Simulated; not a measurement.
## GaSe: band structure with revPBE

GaSe:

```
CELL_PARAMETERS angstrom
3.74200 0.00000 0.00000
-1.87100 3.24067 0.00000
0.00000 0.00000 15.91900
ATOMIC_POSITIONS crystal
Se 0.66667 0.33333 0.40000
Se 0.33333 0.66667 0.90000
Se 0.66667 0.33333 0.10000
Se 0.33333 0.66667 0.60000
Ga 0.66667 0.33333 0.82300
Ga 0.33333 0.66667 0.32300
Ga 0.66667 0.33333 0.67700
Ga 0.33333 0.66667 0.17700
```

```
Program                             : unnamed code
Task                                : band structure
Functional                          : revPBE
Potentials or basis                 : built-in PAW
Cutoff                              : 420 eV (not typed: the program's choice for these potentials)
k mesh                              : 6 × 6 × 2
Occupations                         : fermi-dirac, width 0.05 eV
Spin                                : no spin polarisation
Path                                : [["G", "M", "K", "G", "A", "L", "H", "A"], ["L", "M"], ["K", "H"]]
Points for each segment of the path : 10
```

```json
{"Pressure": "4.5 GPa", "Largest force": "1.258 eV/Å", "Band gap on the k mesh": "1.32 eV, direct", "Band gap along the path": "1.32 eV, direct"}
```

Forces on the atoms (eV/Å):
```
Se   0.000  0.000 -0.215
Se   0.000  0.000 -0.215
Se   0.000  0.000  0.215
Se   0.000  0.000  0.215
Ga   0.000  0.000  1.258
Ga   0.000  0.000  1.258
Ga   0.000  0.000 -1.258
Ga   0.000  0.000 -1.258
```

Stress tensor (GPa, compression positive):
```
3.49 0.00 0.00
0.00 3.49 0.00
0.00 0.00 6.38
```

Levels at the corners of the path, in eV from the valence-band top:
| point | band 55 | band 56 | band 57 | band 58 | band 59 | band 60 | band 61 | band 62 |
| --- | --- | --- | --- | --- | --- | --- | --- | --- |
| Γ | -1.04 | -0.90 | -0.90 | 0.00 | 1.32 | 2.30 | 2.58 | 2.66 |
| M | -2.29 | -2.13 | -2.07 | -1.90 | 1.34 | 1.38 | 1.99 | 2.16 |
| K | -2.30 | -2.30 | -2.15 | -2.15 | 1.42 | 2.00 | 2.91 | 2.91 |
| Γ | -1.04 | -0.90 | -0.90 | 0.00 | 1.32 | 2.30 | 2.58 | 2.66 |
| A | -0.95 | -0.95 | -0.84 | -0.84 | 1.92 | 1.92 | 2.62 | 2.62 |
| L | -2.18 | -2.18 | -2.15 | -2.15 | 1.60 | 1.60 | 1.81 | 1.81 |
| H | -2.68 | -2.68 | -1.90 | -1.90 | 1.67 | 1.67 | 2.71 | 2.71 |
| A | -0.95 | -0.95 | -0.84 | -0.84 | 1.92 | 1.92 | 2.62 | 2.62 |
| L | -2.18 | -2.18 | -2.15 | -2.15 | 1.60 | 1.60 | 1.81 | 1.81 |
| M | -2.29 | -2.13 | -2.07 | -1.90 | 1.34 | 1.38 | 1.99 | 2.16 |
| K | -2.30 | -2.30 | -2.15 | -2.15 | 1.42 | 2.00 | 2.91 | 2.91 |
| H | -2.68 | -2.68 | -1.90 | -1.90 | 1.67 | 1.67 | 2.71 | 2.71 |

Run time: 20 s on 4 threads of Arm Neoverse V2, with other jobs on the host, peak memory 1.1 GiB.

Caveat: this functional lacks dispersion, which binds the layers, so the pressure and a relaxed spacing across them are unreliable; the PAW data sets come from PBE, with cores solved anew for the run's functional, which leaves a small shift of forces and pressure; forces of over 1 eV/Å show positions far from the minimum, so gaps and moduli don't describe the material at rest. As with any semilocal functional, this revPBE gap is likely too small.
